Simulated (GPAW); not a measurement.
Crystal: TaS2.

```
Ta S
1.0
     3.35000    0.00000    0.00000
    -1.67500    2.90119    0.00000
     0.00000    0.00000    5.86000
Ta S
1 2
Direct
  0.00000 0.00000 0.00000
  0.66667 0.33333 0.75000
  0.33333 0.66667 0.25000
```

| Quantity | Value |
| --- | --- |
| Program | GPAW 26.7.0 |
| Task | relaxation of cell and atoms |
| Functional | PW91 |
| Potentials or basis | PAW data sets generated in the run's folder for this functional |
| Cutoff | 600 eV |
| Basis | pw |
| k mesh | 7 × 7 × 4 |
| Occupations | fermi-dirac, width 0.05 eV |
| Spin | no spin polarisation |

At the start: pressure 9.2 GPa; volume 18.98 Å³/atom.

Q: How do energy, volume and symmetry change on relaxing?

A: Over 10 steps the energy falls by 42.3 meV/atom and the volume is 20.96 Å³/atom (+10.4 %); space group P-3m1 (No. 164, to 0.05 Å).

Step by step:
```tsv
step	energy change (eV)	largest force (eV/Å)	pressure (GPa)	volume (Å³)
1	0.0000	1.2158	9.24	56.95
2	-0.0748	0.6515	5.21	57.85
3	-0.1120	0.0236	0.54	59.05
4	-0.1125	0.0630	0.26	59.16
5	-0.1136	0.1118	-0.09	59.37
6	-0.1158	0.1686	-0.55	59.81
7	-0.1195	0.2021	-0.89	60.60
8	-0.1241	0.1638	-0.74	61.67
9	-0.1266	0.0640	-0.16	62.56
10	-0.1268	0.0165	0.11	62.87
```

Final structure:
```
CELL_PARAMETERS angstrom
3.38041 0.00000 0.00000
-1.69020 2.92752 0.00000
0.00000 0.00000 6.35266
ATOMIC_POSITIONS crystal
Ta 0.00000 0.00000 0.00000
S 0.66667 0.33333 0.75868
S 0.33333 0.66667 0.24132
```

Caveat: the real-space grid changes only in steps as the cell moves; this functional lacks dispersion, which binds the layers, so the pressure and a relaxed spacing across them are unreliable; the volume moved by +10 % from the deposited cell, more than functionals usually miss.

The PW91 cell relaxation behind this (3 atoms in its input) took 3.5 min (wall time) on one thread of Arm Neoverse V2. The host was shared with other jobs, which can slow a run.
